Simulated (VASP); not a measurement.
# How much does the functional matter? Optical spectrum of independent particles, compounds in the zincblende structure

VASP 6.6.1; each system has one starting cell and one k mesh. ENCUT: 280 to 460 eV.

ε at zero frequency, electronic:

| System | k mesh | PBE | TB-mBJ | r2SCAN |
|---|---|---|---|---|
| AlN | 10 × 10 × 10 | 4.70 | 3.83 | 4.22 |
| AlAs | 10 × 10 × 10 | 9.99 | 7.83 | 8.44 |
| ZnSe | 8 × 8 × 8 | 8.12 | 5.43 | 6.65 |
| SnTe | 8 × 8 × 8 | 14.13 | 10.32 | 12.65 |

TB-mBJ below PBE for every system; r2SCAN below PBE for every system.

Direct gap on the mesh (eV):

| System | k mesh | PBE | TB-mBJ | r2SCAN |
|---|---|---|---|---|
| AlN | 10 × 10 × 10 | 4.19 | 5.33 | 4.89 |
| AlAs | 10 × 10 × 10 | 2.06 | 2.98 | 2.71 |
| ZnSe | 8 × 8 × 8 | 1.29 | 2.78 | 1.86 |
| SnTe | 8 × 8 × 8 | 0.80 | 1.16 | 0.89 |

TB-mBJ above PBE for every system; r2SCAN above PBE for every system.

Limits: The pull between electron and hole is left out; the onset follows the functional's gap, which semilocal functionals make too small; the meshes are coarse for spectra: peaks stand apart that denser ones merge, and ε at zero frequency can come out too high, most of all with small gaps; spin-orbit coupling is left out, which matters most with heavy elements.

## Input for AlN under PBE

INCAR:
```
SYSTEM = AlN
  ALGO = Normal
  CSHIFT = 0.1
  EDIFF = 1E-7
  ENCUT = 460
  GGA = PE
  ISMEAR = 0
  KPAR = 4
  LASPH = .True.
  LCHARG = .False.
  LOPTICS = .True.
  LWAVE = .True.
  NBANDS = 20
  NEDOS = 2000
  PREC = Accurate
  SIGMA = 0.02
```

KPOINTS:
```
k-points
0
Gamma
  10 10 10
```

POSCAR:
```
AlN
1.0
    0.0000000000      2.1839935596      2.1839935596
    2.1839935596      0.0000000000      2.1839935596
    2.1839935596      2.1839935596      0.0000000000
Al N
1 1
Direct
    0.0000000000      0.0000000000      0.0000000000
    0.2500000000      0.2500000000      0.2500000000
```

Commands:
```
cat potpaw_PBE.64/Al/POTCAR potpaw_PBE.64/N/POTCAR > POTCAR
mpirun -np 4 vasp_std > vasp.out
```

Time and hardware: 12 timed runs behind this (inputs of 2 atoms) took 3.6 to 47 s of wall time each (median 21 s), on 4 MPI ranks of various AMD EPYC and Intel Xeon processors. The hosts were shared with other jobs, which can slow a run.
